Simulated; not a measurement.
# RbAu (Pm-3m) in the unnamed code: a series of runs

Aim: see how the results for RbAu move with the level of theory and the settings. Levels: PBE, HSE06, PBE0. Tasks: single point.

Program: the unnamed code. These are calculated values, not measurements. Logs are shortened: lines on timing, memory, paths and dates and some standing lists are left out, and cuts for length are marked.

### Step 1. The structure

The structure is cubic, space group Pm-3m (No. 221). Conventional cell: a = 4.098 Å, b = 4.098 Å, c = 4.098 Å, α = 90.00°, β = 90.00°, γ = 90.00°. Around Au (site symmetry m-3m) lie 8 Rb at 3.55 Å. Rb (site symmetry m-3m) is surrounded by 8 Au at 3.55 Å.

### Step 2. Single point, PBE

Input file input.yaml:

```yaml
crystal:
  lattice:
    - [4.098, 0.0, 0.0]
    - [0.0, 4.098, 0.0]
    - [0.0, 0.0, 4.098]
  atoms:
    - { symbol: Au, position: [0.0, 0.0, 0.0] }
    - { symbol: Rb, position: [0.5, 0.5, 0.5] }
kpoints:
  mp_grid: { grid: [6, 6, 6] }
scf:
  occupations: { method: fermi_dirac, width: 0.05 }
hamiltonian:
  xc: pbe
  pseudopotentials: { kind: all_electron, datasets: crystal }
output:
  forces: true
  stress: true
  eigenvalues: true
  elf: true
  volumetric_format: npy
```

Potentials or basis: all-electron PAW datasets made for the crystal.

Command:

```bash
dft run input.yaml --threads 1 --pin off --max-ram 3072MiB --backend cpu --events-out ev --progress --plain --runs-dir out
```

Standard output:

```text
Warning: RAYON_NUM_THREADS=1 ignored (pool sized by the plan → 1); use --threads N
hamiltonian.pseudopotentials.datasets: crystal makes datasets for this crystal and solves the spheres of its atoms anew in each pass: cutoff 240.0 eV, the density's 960.0 eV; for an error of 0.50 meV an atom under PBE, 1.0 meV for the cell; an energy difference from a run of another recipe may be off by several times the error for the cell, under r2SCAN by more, where some 0.1 meV an atom stays at smaller errors; Rb in spheres of 1.376 Å, 9 of its electrons in bands; Au in spheres of 1.376 Å, 11 of its electrons in bands, 8 on its site; only band paths and densities of states list, in semicore columns, the levels of the semicore shells that are solved separately: 5s of Au, 5p of Au
Engine: dft, x86_64-unknown-linux-gnu
Pseudopotentials: kind: all_electron
Pseudopotential: Au, paw, valence charge 19, recommended cutoff 240 eV (normal), crystal/all_electron/pbe/scalar/gaussian/Au, Koelling and Harmon's equation, gaussian nucleus
Pseudopotential: Rb, paw, valence charge 9, recommended cutoff 240 eV (normal), crystal/all_electron/pbe/scalar/gaussian/Rb, Koelling and Harmon's equation, gaussian nucleus
Functional definition: PBE
  parameter kappa = 0.804
  parameter beta = 0.06672455060314922
  exchange = pbe_x(kappa = kappa, mu = beta*pi^2/3)
  correlation = pbe_c(beta = beta)
Crystal: 2 atoms, lattice volume = 68.820 Å³
Basis set: ecut = 240 eV, 587 PW (Γ), exchange–correlation on 48×48×48 points (8 copies of the dense FFT grid, shifted against one another)
Bands: 14, of which v1, the nominal top of the filled ones, is band 10 counted from 1 (9 counted from 0)
Symmetry: 48 space group operations
Space group: Pm-3m (ITA 221), of the structure as read, at distance tolerance 4.1e-5 Å
k-points: 20 of 216
Non-local potential: Au, projectors of the file, l = 0: 1, l = 1: 1, l = 2: 2
Non-local potential: Rb, projectors of the file, l = 0: 2, l = 1: 2, l = 2: 2
PAW form: soft (Blöchl's): semilocal exchange-correlation on the pseudo side does not see the compensation charge
PAW one-centre angular grid: Au, 590 points (default); XC on its mesh's 1815 points in the sphere
PAW one-centre angular grid: Rb, 110 points (default); XC on its mesh's 1897 points in the sphere
Initial density: superposition of atomic densities (neutral atoms: chi_scale 0, normalization atom)
Initial wavefunctions: pseudopotential atomic-orbital guess
Functional: x = pbe(κ = 0.804, μ = 0.2195149727645171), c = pbe(β = 0.06672455060314922)
iter 1 solved again at ethr=2.52e-3 eV; its pass at ethr=1.00e-1 eV (dr2=5.04e-1 eV) is discarded
SCF iter   1: F=—  HF=-598348.134301 eV  |F-HF|=—  |Δ(HF+E_count)|=         —  Δρ=2.77e-2  dr2=4.78e-1  ethr=2.52e-3  ⟨swp⟩=3.9  Hψ=1583  notcnv=0
preconditioner: auto → Resta (q_TF=auto, 2.220 Å⁻¹)  ε∞=5.2  [insulator: Δε(μ)=0.260 eV  Ē_g=9.249 eV  σ=0.050 eV  W_gap=0.84  n_scr=18 (ndim 8)  ℏωp=19.0 eV  f_vac=0.000  D(μ)=0.04/eV (n_scr^D=0)  ε∞_Penn≈5.2]
SCF iter   2: F=—  HF=-598348.065446 eV  |F-HF|=—  |Δ(HF+E_count)|=   6.89e-2  Δρ=1.32e-2  dr2=1.26e-1  ethr=2.39e-3  ⟨swp⟩=2.1  Hψ=562  notcnv=0  defer=2
iter 3 solved again at ethr=4.57e-5 eV; its pass at ethr=6.31e-4 eV (dr2=9.13e-3 eV) is discarded
SCF iter   3: F=—  HF=-598348.026325 eV  |F-HF|=—  |Δ(HF+E_count)|=   3.91e-2  Δρ=2.55e-3  dr2=9.30e-3  ethr=4.57e-5  ⟨swp⟩=2.1  Hψ=1236  notcnv=0
SCF iter   4: F=—  HF=-598348.025774 eV  |F-HF|=—  |Δ(HF+E_count)|=   5.51e-4  Δρ=1.37e-3  dr2=3.00e-3  ethr=4.57e-5  ⟨swp⟩=2.8  Hψ=536  notcnv=0
SCF iter   5: F=—  HF=-598348.025996 eV  |F-HF|=—  |Δ(HF+E_count)|=   2.22e-4  Δρ=9.07e-4  dr2=6.95e-4  ethr=1.50e-5  ⟨swp⟩=3.1  Hψ=688  notcnv=0  defer=2
SCF iter   6: F=—  HF=-598348.026041 eV  |F-HF|=—  |Δ(HF+E_count)|=   4.55e-5  Δρ=2.61e-4  dr2=5.93e-5  ethr=3.47e-6  ⟨swp⟩=2.9  Hψ=558  notcnv=0  defer=1
SCF iter   7: F=—  HF=-598348.026062 eV  |F-HF|=—  |Δ(HF+E_count)|=   2.12e-5  Δρ=9.80e-5  dr2=8.21e-6  ethr=2.97e-7  ⟨swp⟩=3.0  Hψ=514  notcnv=0  defer=1
SCF iter   8: F=—  HF=-598348.026065 eV  |F-HF|=—  |Δ(HF+E_count)|=   3.21e-6  Δρ=1.94e-5  dr2=3.45e-7  ethr=4.11e-8  ⟨swp⟩=3.0  Hψ=599  notcnv=0
SCF iter   9: F=-598348.026066 eV  HF=-598348.026066 eV  |F-HF|=1.46e-8  |Δ(HF+E_count)|=   2.08e-7  Δρ=6.11e-6  dr2=2.66e-8  ethr=1.73e-9  ⟨swp⟩=3.0  Hψ=556  notcnv=0
SCF 1 converged in 9 iterations: F = -598348.026066 eV  dr2 = 2.66e-8
  Residual-converged pass: ⟨swp⟩=4.0  Hψ=703  notcnv=0  max |occ|·‖R‖ = 5.2e-6 eV (tolerance 5.3e-6 eV)  dr2=2.63e-8  dr2_onsite=1.53e-8  max |Δocc| = 1.2e-8
SCF converged after 9 iterations
Free energy (F): -598348.026066 eV
Harris-Foulkes:  -598348.026066 eV  (|F-HF|=1.46e-8)
Internal energy: -598348.025575 eV  (E = F + TS)
E sigma→0 (E₀):  -598348.025820 eV
Entropy (-TS):   -0.000491 eV (-0.245 meV/atom)
Past the cutoff: the bands carry plane waves up to 1.75 times it, of which those up to 1.5 times it add -0.000437 eV an atom, each by itself; the spheres take 0.000553 eV an atom off the energy for waves past 1.75 times it
By the cutoff:   a pressure is off by up to 0.007 GPa (1.2 times the spheres' own share and the shells' term, over an atom's volume, and 0.004 GPa: a bound that held against runs at twice the plane waves)
Past the cutoffs: a stress includes 0.0017 GPa for waves and charges beyond them, in addition to the slope of what the spheres take
In the spheres:  the bands' charges fall short by 8.2e-7 e at most (sound up to 1e-3), those of shells solved beside the bands by 3.9e-7 e (sound up to 5e-4)
Fermi energy:    9.330172 eV
--- Per-component energies (eV) ---
  E_band       = 32.647706
  E_kinetic    = 324.740990
  E_local      = -3035.568141  (includes V_loc(G=0)·N_el)
  E_nonlocal   = 296.125108
  E_hartree    = 1446.762220
  E_xc         = -163.885373
  E_vxc        = -205.346401  (∫ρ·V_xc dr)
  E_paw        = -601842.833355  (= ΣΔE_a)
  E_vpaw       = -7552.623033  (= ΣTr[D̂ρ^β])
  E_ewald      = -2685.171234
  E_smearing   = -0.000491  (= −TS)
  E_closure    = 7311.804209  (closes the sum)
  Σ components = -598348.026066   (vs F -598348.026066, Δ=0.00e0)
  The terms above E_closure are by the made datasets' own strengths, without shells solved beside the bands.
--- Forces (eV/Å), atoms counted from 1 ---
  atom   1  Au    -0.00000000     0.00000000    -0.00000000
  atom   2  Rb     0.00000000    -0.00000000     0.00000000
  max |Σ_I F_I| component: 2.10e-30 eV/Å
--- Stress (GPa, compression-positive) ---
        1.031705       0.000000       0.000000
        0.000000       1.031705       0.000000
        0.000000       0.000000       1.031705
  P = ⅓ Tr σ = 1.0317 GPa (10.317 kbar)
  It holds what live shells' own plane waves past their cutoff add
--- Band table (eV; the first three rows and the last of 20) ---
  k-point 0: bands = ["-17.8217", "-1.7992", "-1.7992", "-1.7992", "5.3060", "6.1874", "6.1874", "6.6887", "6.6887", "6.6887", "13.9176", "13.9176"]
  k-point 1: bands = ["-17.8162", "-1.9143", "-1.7925", "-1.7925", "5.6361", "6.2121", "6.3016", "6.6721", "6.6721", "6.6977", "12.9161", "13.9091"]
  k-point 2: bands = ["-17.8050", "-2.1302", "-1.7790", "-1.7790", "6.2443", "6.2627", "6.6402", "6.6402", "6.7157", "6.8226", "10.8174", "13.8901"]
  k-point 19: bands = ["-17.7589", "-2.0825", "-2.0825", "-2.0825", "6.5178", "6.5178", "6.5178", "6.9497", "6.9497", "9.2469", "10.8734", "10.8734"]
```

Wall time 5.7 s (1 thread of Intel Xeon at 2.70GHz, shared host); peak memory 0.48 GiB.

What came out:

* Free energy: -598348.0261 eV
* Pressure: 1.0 GPa
* Band gap on the k mesh: 0.23 eV, indirect (least direct gap 1.63 eV)

Levels at points of the mesh, in eV from the valence-band top:
```
              k point  band 6  band 7  band 8  band 9  band 10  band 11  band 12
   (0.00, 0.00, 0.00)   -3.06   -3.06   -2.56   -2.56    -2.56     4.67     4.67
  (0.00, 0.00, -0.50)   -2.85   -2.62   -2.62   -2.52    -1.58     0.23     4.63
 (0.00, -0.50, -0.50)   -3.00   -2.74   -2.74   -2.31    -1.33     2.58     2.58
(-0.50, -0.50, -0.50)   -2.73   -2.73   -2.30   -2.30     0.00     1.63     1.63
```

Caveat: spin-orbit coupling is left out, which moves the levels of the heavy elements.

### Step 3. Single point, HSE06

input.yaml, as its differences from that of step 2:

```diff
@@ -13,3 +13,3 @@
 hamiltonian:
-  xc: pbe
+  xc: hse06
   pseudopotentials: { kind: all_electron, datasets: crystal }
@@ -18,4 +18 @@
   stress: true
-  eigenvalues: true
-  elf: true
-  volumetric_format: npy
```

Potentials or basis: all-electron PAW datasets made for the crystal.

Command:

```bash
dft run input.yaml --threads 1 --pin off --max-ram 3072MiB --backend cpu --events-out ev --progress --plain --runs-dir out
```

Standard output:

```text
Warning: RAYON_NUM_THREADS=1 ignored (pool sized by the plan → 1); use --threads N
hamiltonian.pseudopotentials.datasets: crystal makes datasets for this crystal and solves the spheres of its atoms anew in each pass: cutoff 270.0 eV, the density's 1080.0 eV;, for an error of 0.50 meV an atom under PBE, 1.0 meV for the cell; an energy difference from a run of another recipe may be off by several times the error for the cell, under r2SCAN by more, where some 0.1 meV an atom stays at smaller errors; Rb in spheres of 1.376 Å, 9 of its electrons in bands; Au in spheres of 1.376 Å, 19 of its electrons in bands
[... 2 set-up lines as earlier in the session ...]
Pseudopotential: Au, paw, valence charge 19, recommended cutoff 270 eV (normal), crystal/all_electron/pbe/scalar/gaussian/Au, Koelling and Harmon's equation, gaussian nucleus
Pseudopotential: Rb, paw, valence charge 9, recommended cutoff 270 eV (normal), crystal/all_electron/pbe/scalar/gaussian/Rb, Koelling and Harmon's equation, gaussian nucleus
Functional definition: HSE06
  parameter a = 0.25
  parameter omega = 0.11/bohr
  exchange = pbe_x - a*pbe_x_sr(omega) + a*exact_x_sr(omega)
  correlation = pbe_c
Crystal: 2 atoms, lattice volume = 68.820 Å³
Basis set: ecut = 270 eV, 739 PW (Γ), exchange–correlation on 48×48×48 points (8 copies of the dense FFT grid, shifted against one another)
Bands: 18, of which v1, the nominal top of the filled ones, is band 14 counted from 1 (13 counted from 0)
[... 2 set-up lines as earlier in the session ...]
k-points: 20 of 216
Non-local potential: Au, projectors of the file, l = 0: 3, l = 1: 2, l = 2: 2
[... 6 set-up lines as earlier in the session ...]
Functional: x = pbe(κ = 0.804, μ = 0.2195149727645171) + 0.25 (exact − pbe) at short range (hse, ω = 0.20786987370883472 Å⁻¹), c = pbe(β = 0.06672455060314922); HSE06 as pw.x's `hse` composes it (authors' and Libxc's form: `xc: wpbeh`)
iter 1 solved again at ethr=1.72e-3 eV; its pass at ethr=1.00e-1 eV (dr2=4.81e-1 eV) is discarded
SCF iter   1: F=—  HF=-598348.132118 eV  |F-HF|=—  |Δ(HF+E_count)|=         —  Δρ=2.67e-2  dr2=4.57e-1  ethr=1.72e-3  ⟨swp⟩=4.0  Hψ=1925  notcnv=0
preconditioner: auto → none  [insulator: Δε(μ)=0.254 eV  Ē_g=9.250 eV  σ=0.050 eV  W_gap=0.83  n_scr=18 (ndim 8)  ℏωp=19.0 eV  f_vac=0.000  D(μ)=0.04/eV (n_scr^D=0)]
iter 2 solved again at ethr=1.50e-4 eV; its pass at ethr=1.63e-3 eV (dr2=4.20e-2 eV) is discarded
SCF iter   2: F=—  HF=-598348.035079 eV  |F-HF|=—  |Δ(HF+E_count)|=   9.70e-2  Δρ=5.50e-3  dr2=4.20e-2  ethr=1.50e-4  ⟨swp⟩=2.1  Hψ=1655  notcnv=0  defer=1
[... 13 lines left out ...]
hybrid outer 1: dexx = +2.072e-11 eV
hybrid SCF converged: 1 outer / 12 inner (+0 warm-up), last move |dexx| = 2.07e-11 eV
Stability not checked: this state was not tested for a lower state beside it, because the functional holds exact exchange (a hybrid, or Hartree-Fock), whose exchange loop this test does not read (fock_operator; see scf.lower_state_search)
Free energy (F): -598329.127644 eV
Harris-Foulkes:  -598329.127644 eV  (|F-HF|=4.54e-9)
Internal energy: -598329.127369 eV  (E = F + TS)
E sigma→0 (E₀):  -598329.127507 eV
Entropy (-TS):   -0.000275 eV (-0.137 meV/atom)
Past the cutoff: the bands carry plane waves up to 1.75 times it, of which those up to 1.5 times it add -0.000506 eV an atom, each by itself; the spheres take 0.000671 eV an atom off the energy for waves past 1.75 times it
Past the cutoffs: a stress includes 0.0003 GPa for waves and charges beyond them, in addition to the slope of what the spheres take
In the spheres:  the bands' charges fall short by 6.2e-5 e at most (sound up to 1e-3)
Fermi energy:    9.406794 eV
--- Per-component energies (eV) ---
  E_band       = -490.205552
  E_kinetic    = 362.819463
  E_local      = -3075.968973  (includes V_loc(G=0)·N_el)
  E_nonlocal   = 294.340719
  E_hartree    = 1463.542164
  E_xc         = -128.394735
  E_vxc        = -164.036669  (∫ρ·V_xc dr)
  E_exx        = -90.660518  (= α·E_x^exact, valence–valence)
  E_paw        = -601153.791469  (= ΣΔE_a)
  E_vpaw       = -7337.276205  (= ΣTr[D̂ρ^β])
  E_ewald      = -2685.171234
  E_smearing   = -0.000275  (= −TS)
  E_closure    = 6684.157213  (closes the sum)
  Σ components = -598329.127644   (vs F -598329.127644, Δ=0.00e0)
  The terms above E_closure are by the made datasets' own strengths, without shells solved beside the bands.
--- Forces (eV/Å), atoms counted from 1 ---
  atom   1  Au     0.00000000    -0.00000000     0.00000000
  atom   2  Rb    -0.00000000    -0.00000000    -0.00000000
  max |Σ_I F_I| component: 7.23e-18 eV/Å
--- Stress (GPa, compression-positive) ---
        1.054992       0.000000       0.000000
        0.000000       1.054992       0.000000
        0.000000       0.000000       1.054992
  P = ⅓ Tr σ = 1.0550 GPa (10.550 kbar)
--- Band table (eV; the first three rows and the last of 20) ---
  k-point 0: bands = ["-99.5117", "-49.6829", "-49.6829", "-49.6829", "-20.4277", "-3.2216", "-3.2216", "-3.2216", "4.7505", "5.0361", "5.0361", "5.5569", "5.5569", "5.5569", "14.3008", "14.3008"]
  k-point 1: bands = ["-99.5117", "-49.6830", "-49.6829", "-49.6829", "-20.4216", "-3.3428", "-3.2154", "-3.2154", "5.0589", "5.0613", "5.2211", "5.5392", "5.5392", "5.5654", "13.2607", "14.2943"]
  k-point 2: bands = ["-99.5117", "-49.6833", "-49.6829", "-49.6829", "-20.4093", "-3.5709", "-3.2031", "-3.2031", "5.1052", "5.2820", "5.5049", "5.5049", "5.5824", "6.2596", "11.0162", "14.2795"]
  k-point 19: bands = ["-99.5117", "-49.6836", "-49.6836", "-49.6836", "-20.3590", "-3.5211", "-3.5211", "-3.5211", "5.3784", "5.3784", "5.3784", "5.8334", "5.8334", "9.2783", "11.0895", "11.0895"]
```

It took 6.6 min on 1 thread of Intel Xeon at 2.70GHz, shared host; peak memory 1.1 GiB.

What came out:

```yaml
Free_energy: -598329.1276 eV
Pressure: 1.1 GPa
Band_gap_on_the_k_mesh: 0.31 eV, indirect (least direct gap 1.81 eV)
```

Levels at points of the mesh, in eV from the valence-band top:
```tsv
k point	band 11	band 12	band 13	band 14	band 15	band 16
(0.00, 0.00, 0.00)	-4.24	-3.72	-3.72	-3.72	5.02	5.02
(0.00, 0.00, -0.50)	-3.79	-3.79	-3.69	-2.04	0.31	4.99
(0.00, -0.50, -0.50)	-3.91	-3.91	-3.46	-1.68	2.79	2.79
(-0.50, -0.50, -0.50)	-3.90	-3.44	-3.44	0.00	1.81	1.81
```

Caveat: spin-orbit coupling is left out, which moves the levels of the heavy elements. A k mesh can miss the band edges.

(Part 1 of 2 ends here.)
